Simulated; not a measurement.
## KLuS$_{2}$

```
CELL_PARAMETERS angstrom
1.97450 1.13998 7.29033
-1.97450 1.13998 7.29033
0.00000 -2.27996 7.29033
ATOMIC_POSITIONS crystal
K 0.00000 0.00000 0.00000
Lu 0.50000 0.50000 0.50000
S 0.23369 0.23369 0.23369
S 0.76631 0.76631 0.76631
```

Atom numbers follow the list: K1, Lu2, S3, S4.

The cell is a measured one (Crystallography Open Database entry 2105802); the temperature and pressure of the measurement aren't taken into account, and nothing was relaxed.

Spin–orbit coupling is left out, though it moves levels of the heavy atoms by tenths of an eV or more.

All numbers are computed: DFT, PBE, all-electron LAPW, scalar-relativistic; DFT, PBE, PAW with the program's default frozen-core files, scalar-relativistic.

For LAPW: a Γ-centred 7×7×7 k mesh, Fermi–Dirac smearing of 0.01 eV, basis error target 1 meV/atom, no spin polarisation. PAW takes a cutoff of 420 eV at this cell. The runs share mesh, smearing and spin set-up. Values come from LAPW unless marked.

| Property | Result |
| --- | --- |
| Pressure at this cell | 0.87 GPa |
| Band gap | 2.29 eV, indirect from Γ to F (0.5, 0, 0.5) |
| Largest force | 0.0018 Ry/bohr on S3 |
| Smallest direct gap on the path | 3.12 eV |
| Löwdin charges (with 0.13 e of the cell spilling out of the atomic basis, so their sizes and signs hang on that basis) | K1 0.75, Lu2 0.63, S3 -0.62 e |
| Bader charges (from the PAW run) | K1 +0.79, Lu2 +1.92, S3 -1.35 e |
| Volume per atom | 166.1 bohr³ |

Of two timed runs behind this (inputs of 4 atoms), the shorter took 36 s of wall time and the longer 69 s, on one thread of Arm Neoverse V2. Launch command: `dft run input.yaml --threads 1 --pin off --max-ram 4096MiB --backend cpu --events-out ev --progress --plain --runs-dir out`. The hosts were shared, so the times are rough. The program was a development build.
